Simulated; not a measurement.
**CuCl: one cell under several functionals**

Aim: hold the geometry of CuCl and change the functional (LDA, PBEsol, r²SCAN), with LAPW and PAW, to see how pressure and electronic structure move. Some runs scale the volume too.

Program: an electronic-structure code. Level of theory: DFT, scalar-relativistic, functionals as named in each step. These are calculated values, not measurements.

**Experimental background.**

From a printed reference work, data compilation, for a bulk crystal of CuCl at 4.2 K: band gap 3.399 eV (direct).

The runs below are set against these values where they give the same quantity.

**1. The starting structure**

Symmetry: F-43m, No. 216, cubic system. The conventional cell has a = 5.420 Å, b = 5.420 Å, c = 5.420 Å, α = 90.00°, β = 90.00°, γ = 90.00°. Cu (site symmetry -43m) has 4 Cl at 2.35 Å in its first shell of neighbours. Cl (site symmetry -43m) is surrounded by 4 Cu at 2.35 Å.

Coordinates:

```cif
data_structure
_symmetry_space_group_name_H-M 'P 1'
_symmetry_Int_Tables_number 1
_cell_length_a 3.8327
_cell_length_b 3.8327
_cell_length_c 3.8327
_cell_angle_alpha 60.000
_cell_angle_beta 60.000
_cell_angle_gamma 60.000
_cell_volume 39.81
loop_
_atom_site_label
_atom_site_type_symbol
_atom_site_fract_x
_atom_site_fract_y
_atom_site_fract_z
_atom_site_occupancy
Cu1 Cu 0.00000 0.00000 0.00000 1
Cl1 Cl 0.75000 0.75000 0.75000 1
```

Atoms are numbered in the order of the input: Cu1, Cl2.

**2. LDA, LAPW**

Input file input.yaml:

```yaml
crystal:
  lattice:
    - [0.0, 2.7101, 2.7101]
    - [2.7101, 0.0, 2.7101]
    - [2.7101, 2.7101, 0.0]
  atoms:
    - { symbol: Cu, position: [0.0, 0.0, 0.0] }
    - { symbol: Cl, position: [0.75, 0.75, 0.75] }
kpoints:
  mp_grid: { grid: [13, 13, 13] }
  band_path:
    path:
      - [0.0, 0.0, 0.0]
      - [-0.5, -0.5, 0.0]
      - [-0.375, -0.375, 0.25]
      - [-0.375, 0.0, 0.375]
      - [0.0, 0.0, 0.0]
      - [0.0, 0.0, 0.5]
      - [-0.5, -0.25, 0.25]
      - [-0.5, -0.5, 0.0]
    npoints: 5
scf:
  occupations: { method: fermi_dirac, width: 0.05 }
hamiltonian:
  xc: lda
  pseudopotentials: { kind: all_electron, lapw: { basis_error: 0.00025 } }
output:
  forces: true
  stress: true
  eigenvalues: true
```

On the command line:

```console
$ dft run input.yaml --threads 1 --pin off --max-ram 2048MiB --backend cpu --events-out ev --progress --plain --runs-dir out
```

The program printed (excerpt; [...] marks lines left out):

```text
LAPW: plane waves up to 9.323 Å⁻¹, error target 2.5e-4 eV per atom; small_component_spin mean_spin; Cl in spheres of 1.053 Å, 15 of its electrons in bands, Dirac shells []; Cu in spheres of 1.294 Å, 19 of its electrons in bands, Dirac shells []
[...]
Pseudopotentials: kind: all_electron
Pseudopotential: Cu, LAPW, valence charge 19, Koelling and Harmon's equation, gaussian nucleus
Pseudopotential: Cl, LAPW, valence charge 15, Koelling and Harmon's equation, gaussian nucleus
Functional definition: SPW92
[...]
Crystal: 2 atoms, lattice volume = 39.809 Å³
Basis set: ecut = 331.15690806840934 eV, 537 PW (Γ), exchange–correlation at level 2
Bands: 21, of which v1, the nominal top of the filled ones, is band 17 counted from 1 (16 counted from 0)
Symmetry: 24 space group operations
Space group: F-43m (ITA 216), of the structure as read, at distance tolerance 3.4e-5 Å
k-points: 84 of 2197 (time reversal used)
[...]
SCF iter   1: F=—  HF=-57488.535517 eV  |F-HF|=—  |Δ(HF+E_count)|=         —  Δρ=2.29e-2  dr2=2.76e-1  ethr=8.09e-4  ⟨swp⟩=2.0  Hψ=12103  notcnv=0
[...]
the basis was enlarged: its passes take 129.9 KiB over the memory plan, 1 of 1 planned eigensolver slots
[...]
SCF iter   8: F=-57488.296780 eV  HF=-57488.296780 eV  |F-HF|=2.03e-9  |Δ(HF+E_count)|=   7.61e-9  Δρ=1.06e-6  dr2=2.31e-10  ethr=7.93e-11  ⟨swp⟩=3.0  Hψ=5273  notcnv=0
[...]
NSCF: frozen V_eff on 36 k-points
SCF converged after 8 iterations
Free energy (F): -57488.296780 eV
[...]
E sigma→0 (E₀):  -57488.296752 eV
Entropy (-TS):   -0.000055 eV (-0.027 meV/atom)
Fermi energy:    7.482317 eV
[...]
--- Forces (eV/Å), atoms counted from 1 ---
  atom   1  Cu     0.00000000    -0.00000000     0.00000000
  atom   2  Cl    -0.00000000     0.00000000     0.00000000
[...]
--- Stress (GPa, compression-positive) ---
       -6.570024      -0.000000      -0.000000
       -0.000000      -6.570024       0.000000
       -0.000000       0.000000      -6.570024
  P = ⅓ Tr σ = -6.5700 GPa (-65.700 kbar)
--- Band table (eV; the first three rows and the last of 84) ---
  k-point 0: bands = ["-239.2792", "-179.1739", "-179.1739", "-179.1739", "-103.0635", "-60.9324", "-60.9324", "-60.9324", "-9.6009", "2.3770", "2.3770", "2.3770", "5.6677", "5.6677", "7.2000", "7.2000", "7.2000", "7.5898", "13.7947", "13.7947", "13.7947"]
[...]
```

Run time: 20 s. Hardware: 1 thread of Intel Xeon 6975P-C (Granite Rapids), shared host; peak memory 0.47 GiB.

Result: pressure -6.57 GPa; gap 0.39 eV, direct at Γ.

**3. LDA, PAW**

input.yaml, as its differences from that of step 2:

```diff
@@ -25,3 +25,3 @@
   xc: lda
-  pseudopotentials: { kind: all_electron, lapw: { basis_error: 0.00025 } }
+  pseudopotentials: { kind: paw }
 output:
@@ -30 +30,2 @@
   eigenvalues: true
+  efg: { contact_densities: true }
```

On the command line:

```console
$ dft run input.yaml --threads 1 --pin off --max-ram 2048MiB --backend cpu --events-out ev --progress --plain --runs-dir out
```

The program printed (excerpt; [...] marks lines left out):

```text
[...]
Pseudopotentials: kind: paw
Pseudopotential: Cu, paw, valence charge 19, recommended cutoff 420 eV (normal)
Pseudopotential: Cl, paw, valence charge 7, recommended cutoff 420 eV (normal)
[... 1 set-up line as earlier in the session ...]
[...]
Crystal: 2 atoms, lattice volume = 39.809 Å³
Basis set: ecut = 420 eV, 749 PW (Γ)
Bands: 17, of which v1, the nominal top of the filled ones, is band 13 counted from 1 (12 counted from 0)
[... 2 set-up lines as earlier in the session ...]
k-points: 84 of 2197 (time reversal used)
[...]
SCF iter   1: F=—  HF=-7600.478924 eV  |F-HF|=—  |Δ(HF+E_count)|=         —  Δρ=1.60e-2  dr2=5.65e-2  ethr=1.77e-3  ⟨swp⟩=5.5  Hψ=7220  notcnv=0
[...]
  atom   1  Cu     0.00000000    -0.00000000     0.00000000
  atom   2  Cl     0.00000000    -0.00000000    -0.00000000
[...]
--- Stress (GPa, compression-positive) ---
       -6.584724       0.000000      -0.000000
        0.000000      -6.584724       0.000000
       -0.000000       0.000000      -6.584724
  P = ⅓ Tr σ = -6.5847 GPa (-65.847 kbar)
--- PAW observables at the nuclei: V_zz in 10²¹ V/m², potentials from the cell's mean, atoms counted from 1 ---
  atom   1  Cu V_zz =    +0.000000   η = 0.0000   by run symmetry: forbidden
            electrostatic potential = -3753.601697 V   contact ρ = 146754.414995 e/Å³
  atom   2  Cl V_zz =    +0.000000   η = 0.0000   by run symmetry: forbidden
            electrostatic potential = -1774.424555 V   contact ρ = 23905.285701 e/Å³
--- Band table (eV; the first three rows and the last of 84) ---
  k-point 0: bands = ["-103.3906", "-61.2564", "-61.2564", "-61.2564", "-9.9345", "2.0523", "2.0523", "2.0523", "5.3443", "5.3443", "6.8767", "6.8767", "6.8767", "7.2612", "13.4665", "13.4665", "13.4665"]
[...]
```

Run time: 4.2 s. Hardware: 1 thread of Intel Xeon 6975P-C (Granite Rapids), shared host; peak memory 0.44 GiB.

Read from it: pressure -6.58 GPa; gap 0.38 eV, direct at Γ.

**4. PBEsol, LAPW**

input.yaml, as its differences from that of step 3:

```diff
@@ -24,4 +24,4 @@
 hamiltonian:
-  xc: lda
-  pseudopotentials: { kind: paw }
+  xc: pbesol
+  pseudopotentials: { kind: all_electron, lapw: { basis_error: 0.00025 } }
 output:
@@ -30,2 +30 @@
   eigenvalues: true
-  efg: { contact_densities: true }
```

On the command line:

```console
$ dft run input.yaml --threads 1 --pin off --max-ram 2048MiB --backend cpu --events-out ev --progress --plain --runs-dir out
```

The program printed (excerpt; [...] marks lines left out):

```text
LAPW: plane waves up to 9.314 Å⁻¹, error target 2.5e-4 eV per atom; small_component_spin mean_spin; Cl in spheres of 1.052 Å, 15 of its electrons in bands, Dirac shells []; Cu in spheres of 1.295 Å, 19 of its electrons in bands, Dirac shells []
[...]
[... 3 set-up lines as earlier in the session ...]
Functional definition: PBEsol
[...]
Crystal: 2 atoms, lattice volume = 39.809 Å³
Basis set: ecut = 330.54186148077775 eV, 537 PW (Γ), exchange–correlation at level 2
Bands: 21, of which v1, the nominal top of the filled ones, is band 17 counted from 1 (16 counted from 0)
[... 2 set-up lines as earlier in the session ...]
[...]
the basis was enlarged: its passes take 2.7 MiB over the memory plan, 1 of 1 planned eigensolver slots
[...]
SCF iter   8: F=-57537.953223 eV  HF=-57537.953223 eV  |F-HF|=1.09e-8  |Δ(HF+E_count)|=   8.17e-8  Δρ=1.56e-6  dr2=1.21e-9  ethr=2.97e-10  ⟨swp⟩=3.0  Hψ=5596  notcnv=0
[...]
NSCF: frozen V_eff on 36 k-points
SCF converged after 8 iterations
Free energy (F): -57537.953223 eV
[...]
E sigma→0 (E₀):  -57537.953200 eV
Entropy (-TS):   -0.000044 eV (-0.022 meV/atom)
Fermi energy:    7.774048 eV
[...]
--- Forces (eV/Å), atoms counted from 1 ---
  atom   1  Cu     0.00000000    -0.00000000    -0.00000000
  atom   2  Cl    -0.00000000     0.00000000    -0.00000000
[...]
--- Stress (GPa, compression-positive) ---
       -3.772242      -0.000000      -0.000000
       -0.000000      -3.772242       0.000000
       -0.000000       0.000000      -3.772242
  P = ⅓ Tr σ = -3.7722 GPa (-37.722 kbar)
--- Band table (eV; the first three rows and the last of 84) ---
[... band rows left out ...]
[...]
```

Run time: 20 s. Hardware: 1 thread of Intel Xeon 6975P-C (Granite Rapids), shared host; peak memory 0.45 GiB.

This run gives: pressure -3.77 GPa; gap 0.42 eV, direct at Γ.

**5. PBEsol, PAW**

input.yaml, as its differences from that of step 4:

```diff
@@ -25,3 +25,3 @@
   xc: pbesol
-  pseudopotentials: { kind: all_electron, lapw: { basis_error: 0.00025 } }
+  pseudopotentials: { kind: paw }
 output:
@@ -30 +30,6 @@
   eigenvalues: true
+  efg: { contact_densities: true }
+  write_density: true
+  write_potential: true
+  elf: true
+  volumetric_format: npy
```

On the command line:

```console
$ dft run input.yaml --threads 1 --pin off --max-ram 2048MiB --backend cpu --events-out ev --progress --plain --runs-dir out
```

The program printed (excerpt; [...] marks lines left out):

```text
[...]
[... 4 set-up lines as earlier in the session ...]
[...]
Crystal: 2 atoms, lattice volume = 39.809 Å³
Basis set: ecut = 420 eV, 749 PW (Γ), exchange–correlation on 54×54×54 points (8 copies of the dense FFT grid, shifted against one another)
Bands: 17, of which v1, the nominal top of the filled ones, is band 13 counted from 1 (12 counted from 0)
[... 2 set-up lines as earlier in the session ...]
k-points: 84 of 2197 (time reversal used)
[...]
SCF iter   1: F=—  HF=-7650.288631 eV  |F-HF|=—  |Δ(HF+E_count)|=         —  Δρ=1.12e-2  dr2=3.28e-2  ethr=1.77e-3  ⟨swp⟩=5.5  Hψ=7162  notcnv=0
[...]
  atom   1  Cu     0.00000000    -0.00000000     0.00000000
  atom   2  Cl     0.00000000    -0.00000000    -0.00000000
[...]
--- Stress (GPa, compression-positive) ---
       -3.795087       0.000000       0.000000
        0.000000      -3.795087       0.000000
       -0.000000       0.000000      -3.795087
  P = ⅓ Tr σ = -3.7951 GPa (-37.951 kbar)
--- PAW observables at the nuclei: V_zz in 10²¹ V/m², potentials from the cell's mean, atoms counted from 1 ---
  atom   1  Cu V_zz =    +0.000000   η = 0.0000   by run symmetry: forbidden
            electrostatic potential = -3753.784304 V   contact ρ = 147230.128301 e/Å³
  atom   2  Cl V_zz =    -0.000000   η = 0.0000   by run symmetry: forbidden
            electrostatic potential = -1774.198003 V   contact ρ = 24017.272683 e/Å³
--- Band table (eV; the first three rows and the last of 84) ---
  k-point 0: bands = ["-103.6069", "-61.1860", "-61.1860", "-61.1860", "-9.7938", "2.2609", "2.2609", "2.2609", "5.6532", "5.6532", "7.1535", "7.1535", "7.1535", "7.5700", "13.7400", "13.7400", "13.7400"]
[...]
```

Wall time 4.8 s (1 thread of Intel Xeon 6975P-C (Granite Rapids), shared host); peak memory 0.45 GiB.

In short: pressure -3.80 GPa; gap 0.42 eV, direct at Γ.

**6. PBEsol, LAPW, volume × 0.96**

Input file input.yaml:

```yaml
crystal:
  lattice:
    - [0.0, 2.6734725371, 2.6734725371]
    - [2.6734725371, 0.0, 2.6734725371]
    - [2.6734725371, 2.6734725371, 0.0]
  atoms:
    - { symbol: Cu, position: [0.0, 0.0, 0.0] }
    - { symbol: Cl, position: [0.75, 0.75, 0.75] }
kpoints:
  mp_grid: { grid: [13, 13, 13] }
scf:
  occupations: { method: fermi_dirac, width: 0.05 }
hamiltonian:
  xc: pbesol
  pseudopotentials: { kind: all_electron, lapw: { basis_error: 0.00025 } }
output:
  forces: true
  stress: true
  eigenvalues: true
```

On the command line:

```console
$ dft run input.yaml --threads 1 --pin off --max-ram 2048MiB --backend cpu --events-out ev --progress --plain --runs-dir out
```

The program printed (excerpt; [...] marks lines left out):

```text
LAPW: plane waves up to 9.452 Å⁻¹, error target 2.5e-4 eV per atom; small_component_spin mean_spin; Cl in spheres of 1.037 Å, 15 of its electrons in bands, Dirac shells []; Cu in spheres of 1.278 Å, 19 of its electrons in bands, Dirac shells []
[...]
[... 4 set-up lines as earlier in the session ...]
[...]
Crystal: 2 atoms, lattice volume = 38.217 Å³
Basis set: ecut = 340.36943554470093 eV, 537 PW (Γ), exchange–correlation at level 2
Bands: 21, of which v1, the nominal top of the filled ones, is band 17 counted from 1 (16 counted from 0)
[... 2 set-up lines as earlier in the session ...]
[...]
the basis was enlarged: its passes take 462.6 KiB over the memory plan, 1 of 1 planned eigensolver slots
[...]
SCF iter   7: F=-57537.981513 eV  HF=-57537.981513 eV  |F-HF|=2.52e-8  |Δ(HF+E_count)|=   2.01e-6  Δρ=1.13e-5  dr2=5.41e-8  ethr=2.67e-9  ⟨swp⟩=3.0  Hψ=5301  notcnv=0
[...]
SCF converged after 7 iterations
Free energy (F): -57537.981513 eV
[...]
E sigma→0 (E₀):  -57537.981501 eV
Entropy (-TS):   -0.000023 eV (-0.011 meV/atom)
Fermi energy:    8.370608 eV
[...]
--- Forces (eV/Å), atoms counted from 1 ---
  atom   1  Cu     0.00000000    -0.00000000     0.00000000
  atom   2  Cl    -0.00000000     0.00000000     0.00000000
[...]
--- Stress (GPa, compression-positive) ---
       -1.832992      -0.000000      -0.000000
       -0.000000      -1.832992       0.000000
       -0.000000       0.000000      -1.832992
  P = ⅓ Tr σ = -1.8330 GPa (-18.330 kbar)
--- Band table (eV; the first three rows and the last of 84) ---
[... band rows left out ...]
[...]
```

Run time: 17 s. Hardware: 1 thread of Intel Xeon 6975P-C (Granite Rapids), shared host; peak memory 0.46 GiB.

Read from it: pressure -1.83 GPa; gap on the k mesh 0.49 eV (an odd mesh misses the zone boundary).

**7. PBEsol, PAW, volume × 0.96**

input.yaml, as its differences from that of step 6:

```diff
@@ -14,3 +14,3 @@
   xc: pbesol
-  pseudopotentials: { kind: all_electron, lapw: { basis_error: 0.00025 } }
+  pseudopotentials: { kind: paw }
 output:
@@ -19 +19,2 @@
   eigenvalues: true
+  efg: { contact_densities: true }
```

On the command line:

```console
$ dft run input.yaml --threads 1 --pin off --max-ram 2048MiB --backend cpu --events-out ev --progress --plain --runs-dir out
```

The program printed (excerpt; [...] marks lines left out):

```text
[...]
[... 4 set-up lines as earlier in the session ...]
[...]
Crystal: 2 atoms, lattice volume = 38.217 Å³
Basis set: ecut = 420 eV, 725 PW (Γ), exchange–correlation on 54×54×54 points (8 copies of the dense FFT grid, shifted against one another)
Bands: 17, of which v1, the nominal top of the filled ones, is band 13 counted from 1 (12 counted from 0)
[... 2 set-up lines as earlier in the session ...]
k-points: 84 of 2197 (time reversal used)
[...]
SCF iter   1: F=—  HF=-7650.318014 eV  |F-HF|=—  |Δ(HF+E_count)|=         —  Δρ=1.23e-2  dr2=3.69e-2  ethr=1.77e-3  ⟨swp⟩=5.5  Hψ=7201  notcnv=0
[...]
  atom   1  Cu     0.00000000    -0.00000000     0.00000000
  atom   2  Cl     0.00000000    -0.00000000     0.00000000
[...]
--- Stress (GPa, compression-positive) ---
       -1.856123      -0.000000      -0.000000
        0.000000      -1.856123       0.000000
       -0.000000       0.000000      -1.856123
  P = ⅓ Tr σ = -1.8561 GPa (-18.561 kbar)
--- PAW observables at the nuclei: V_zz in 10²¹ V/m², potentials from the cell's mean, atoms counted from 1 ---
  atom   1  Cu V_zz =    -0.000000   η = 0.0000   by run symmetry: forbidden
            electrostatic potential = -3754.251971 V   contact ρ = 147231.634581 e/Å³
  atom   2  Cl V_zz =    +0.000000   η = 0.0000   by run symmetry: forbidden
            electrostatic potential = -1774.672870 V   contact ρ = 24016.915814 e/Å³
--- Band table (eV; the first three rows and the last of 84) ---
  k-point 0: bands = ["-103.1852", "-60.7633", "-60.7633", "-60.7633", "-9.4605", "2.6268", "2.6268", "2.6268", "6.0650", "6.0650", "7.7051", "7.7051", "7.7051", "8.1959", "14.2785", "14.2785", "14.2785"]
[...]
```

It took 3.4 s on 1 thread of Intel Xeon 6975P-C (Granite Rapids), shared host; peak memory 0.45 GiB.

Result: pressure -1.86 GPa; gap on the k mesh 0.49 eV (an odd mesh misses the zone boundary).

**8. r²SCAN, LAPW**

Input file input.yaml:

```yaml
crystal:
  lattice:
    - [0.0, 2.7101, 2.7101]
    - [2.7101, 0.0, 2.7101]
    - [2.7101, 2.7101, 0.0]
  atoms:
    - { symbol: Cu, position: [0.0, 0.0, 0.0] }
    - { symbol: Cl, position: [0.75, 0.75, 0.75] }
kpoints:
  mp_grid: { grid: [13, 13, 13] }
  band_path:
    path:
      - [0.0, 0.0, 0.0]
      - [-0.5, -0.5, 0.0]
      - [-0.375, -0.375, 0.25]
      - [-0.375, 0.0, 0.375]
      - [0.0, 0.0, 0.0]
      - [0.0, 0.0, 0.5]
      - [-0.5, -0.25, 0.25]
      - [-0.5, -0.5, 0.0]
    npoints: 5
scf:
  occupations: { method: fermi_dirac, width: 0.05 }
hamiltonian:
  xc: r2scan
  pseudopotentials: { kind: all_electron, lapw: { basis_error: 0.00025 } }
output:
  forces: true
  stress: true
  eigenvalues: true
```

On the command line:

```console
$ dft run input.yaml --threads 1 --pin off --max-ram 2048MiB --backend cpu --events-out ev --progress --plain --runs-dir out
```

The program printed (excerpt; [...] marks lines left out):

```text
LAPW: plane waves up to 9.313 Å⁻¹, error target 2.5e-4 eV per atom; small_component_spin mean_spin; Cl in spheres of 1.052 Å, 15 of its electrons in bands, Dirac shells []; Cu in spheres of 1.295 Å, 19 of its electrons in bands, Dirac shells []
[...]
[... 3 set-up lines as earlier in the session ...]
Functional definition: r2SCAN
[...]
Crystal: 2 atoms, lattice volume = 39.809 Å³
Basis set: ecut = 330.4807253845528 eV, 537 PW (Γ), exchange–correlation at level 3
Bands: 21, of which v1, the nominal top of the filled ones, is band 17 counted from 1 (16 counted from 0)
[... 2 set-up lines as earlier in the session ...]
[...]
the basis was enlarged: its passes take 6.1 MiB over the memory plan, 1 of 1 planned eigensolver slots
[...]
SCF iter   7: F=-57605.195567 eV  HF=-57605.195567 eV  |F-HF|=2.74e-8  |Δ(HF+E_count)|=   3.76e-6  Δρ=4.59e-6  dr2=4.74e-9  dr2_τ=1.59e-9  ethr=1.36e-9  ⟨swp⟩=3.0  Hψ=5792  notcnv=0
[...]
NSCF: frozen V_eff on 36 k-points
SCF converged after 7 iterations
Free energy (F): -57605.195567 eV
[...]
E sigma→0 (E₀):  -57605.195567 eV
Entropy (-TS):   -0.000001 eV (-0.000 meV/atom)
Fermi energy:    7.978016 eV
[...]
--- Forces (eV/Å), atoms counted from 1 ---
  atom   1  Cu     0.00000000    -0.00000000     0.00000000
  atom   2  Cl    -0.00000000     0.00000000     0.00000000
[...]
--- Stress (GPa, compression-positive) ---
       -1.899756      -0.000000      -0.000000
       -0.000000      -1.899756       0.000000
       -0.000000       0.000000      -1.899756
  P = ⅓ Tr σ = -1.8998 GPa (-18.998 kbar)
--- Band table (eV; the first three rows and the last of 84) ---
[... band rows left out ...]
[...]
```

It took 21 s on 1 thread of Intel Xeon 6975P-C (Granite Rapids), shared host; peak memory 0.54 GiB.

Read from it: pressure -1.90 GPa; gap 0.89 eV, direct at Γ.

**9. r²SCAN, PAW**

input.yaml, as its differences from that of step 8:

```diff
@@ -25,3 +25,3 @@
   xc: r2scan
-  pseudopotentials: { kind: all_electron, lapw: { basis_error: 0.00025 } }
+  pseudopotentials: { kind: paw }
 output:
@@ -30 +30,6 @@
   eigenvalues: true
+  efg: { contact_densities: true }
+  write_density: true
+  write_potential: true
+  elf: true
+  volumetric_format: npy
```

On the command line:

```console
$ dft run input.yaml --threads 1 --pin off --max-ram 2048MiB --backend cpu --events-out ev --progress --plain --runs-dir out
```

The program printed (excerpt; [...] marks lines left out):

```text
[...]
[... 1 set-up line as earlier in the session ...]
Pseudopotential: Cu, paw, valence charge 19, recommended cutoff 500 eV (meta_gga)
Pseudopotential: Cl, paw, valence charge 7, recommended cutoff 500 eV (meta_gga)
[... 1 set-up line as earlier in the session ...]
[...]
Crystal: 2 atoms, lattice volume = 39.809 Å³
Basis set: ecut = 500 eV, 965 PW (Γ), exchange–correlation on 120×120×120 points (64 copies of the dense FFT grid, shifted against one another)
Bands: 17, of which v1, the nominal top of the filled ones, is band 13 counted from 1 (12 counted from 0)
[... 2 set-up lines as earlier in the session ...]
k-points: 84 of 2197 (time reversal used)
[...]
SCF iter   1: F=—  HF=-7715.877904 eV  |F-HF|=—  |Δ(HF+E_count)|=         —  Δρ=2.63e-2  dr2=1.57e-1  dr2_τ=1.97e-3  ethr=1.77e-3  ⟨swp⟩=5.5  Hψ=7350  notcnv=0
[...]
  atom   1  Cu     0.00000000    -0.00000000    -0.00000000
  atom   2  Cl     0.00000000    -0.00000000     0.00000000
[...]
--- Stress (GPa, compression-positive) ---
       -1.826590      -0.000000      -0.000000
        0.000000      -1.826590       0.000000
       -0.000000       0.000000      -1.826590
  P = ⅓ Tr σ = -1.8266 GPa (-18.266 kbar)
--- PAW observables at the nuclei: V_zz in 10²¹ V/m², potentials from the cell's mean, atoms counted from 1 ---
  atom   1  Cu V_zz =    -0.000000   η = 0.0000   by run symmetry: forbidden
            electrostatic potential = -3754.846270 V   contact ρ = 147394.356457 e/Å³
  atom   2  Cl V_zz =    +0.000000   η = 0.0000   by run symmetry: forbidden
            electrostatic potential = -1773.976641 V   contact ρ = 24060.052061 e/Å³
--- Band table (eV; the first three rows and the last of 84) ---
  k-point 0: bands = ["-107.6590", "-63.5470", "-63.5470", "-63.5470", "-10.6838", "1.9678", "1.9678", "1.9678", "5.6590", "5.6590", "7.1158", "7.1158", "7.1158", "8.0139", "14.2292", "14.2292", "14.2292"]
[...]
```

Run time: 8 s. Hardware: 1 thread of Intel Xeon 6975P-C (Granite Rapids), shared host; peak memory 0.57 GiB.

This run gives: pressure -1.83 GPa; gap 0.90 eV, direct at Γ.

(Continued in part 2 of 2.)
